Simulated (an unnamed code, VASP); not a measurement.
One calculation of CsH, two programs

```
Cs H
1.0
     0.00000    3.18800    3.18800
     3.18800    0.00000    3.18800
     3.18800    3.18800    0.00000
Cs H
1 1
Direct
  0.00209 0.00962 0.00221
  0.50240 0.49244 0.50701
```

Change from the starting cell: atoms moved at random, drawn with an rms of 0.05 Å.

Alike in both runs: task single point; functional PBE; k mesh 7 × 7 × 7; occupations fermi-dirac, width 0.05 eV; no spin polarisation.

|  | VASP | unnamed code |
| --- | --- | --- |
| version | VASP 6.6.1 | unnamed code |
| potentials or method | VASP PAW PBE potentials, release 64 (Cs_sv, H) | unnamed-code PAW |
| plane-wave cutoff (eV) | 520 | 420 |
| valence electrons in the cell | 10 | 10 |

```csv
,VASP,unnamed code,unnamed code less VASP
gap on the k mesh at the Fermi level (eV),2.56,2.57,+0.012
least direct gap on the mesh (eV),2.56,2.57,+0.012
pressure (GPa),0.3,0.3,-0.02
rms of the force components (eV/Å),0.020,0.020,-0.0003
```

Atom by atom the forces differ by 0.000 eV/Å (rms over components). The functional is the same, so the differences come from potentials, cutoffs and numerics.

Caveats: spin-orbit coupling is left out, which moves the levels of the heavy elements; an odd mesh through Γ misses points on the zone boundary, where band edges often lie (VASP); odd divisions of the mesh miss points on the zone boundary, where band edges often lie, so the gap on the mesh can be too wide (unnamed code).

Run times:

- unnamed code: 5.2 s of wall time on 2 threads of an Arm Neoverse V1, started by `dft run input.yaml --threads 2 --pin off --max-ram 5120MiB --backend cpu --events-out ev --progress --plain --runs-dir out`.

Each run was timed once on a shared host, so it is rough. A time includes anything else that the run computed. The unnamed code was a development build. These times show the scale of the cost.
